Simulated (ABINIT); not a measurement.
The system is CuO (Tenorite).

```xyz
4
Lattice="2.3447 -1.7134 0.0000 2.3447 1.7134 0.0000 -0.8606 0.0000 5.0594" Properties=species:S:1:pos:R:3 pbc="T T T"
Cu    0.7420   -0.8457    2.5297
Cu    1.1723    0.8457    0.0000
O     1.6421    0.2841    3.8133
O     2.0724   -0.2841    1.2836
```

Base run:

- Program: ABINIT 10.8.3 (patched build)
- Functional: LDA
- Potentials or basis: PseudoDojo NC SR LDA v0.4.1 standard
- Cutoff: 1252 eV
- k mesh: 8 × 8 × 4
- Occupations: fermi-dirac, width 0.05 eV
- Spin: no spin polarisation

Its results: band gap on the k mesh none (metal or under the smearing width); pressure -9.7 GPa; largest force 0.810 eV/Å.

Problem. The run is repeated on the same cell with these changes: functional from LDA to PBEsol; potentials or basis from PseudoDojo NC SR LDA v0.4.1 standard to PseudoDojo NC SR PBEsol v0.4.1 standard; cutoff from 1252 eV to 1143 eV. What comes out?

Solution. Band gap on the k mesh none (metal or under the smearing width); pressure -4.0 GPa; largest force 0.771 eV/Å.

Caveats: the run has no spin polarisation; semilocal functionals often make such compounds metallic where correlation or magnetic order opens a gap, which also shifts bond lengths.

Wall-clock times with 4 atoms in the input: PBEsol single point, 92 s on 4 MPI ranks of Arm Neoverse V1; LDA single point, 4.1 min on 4 MPI ranks of Intel Xeon at 2.5 GHz (Skylake/Cascade Lake). Launch command: `mpirun --bind-to none -np 4 abinit run.abi > log 2>&1`. This isn't a like-for-like benchmark. The hosts were shared with other jobs, which can slow a run.
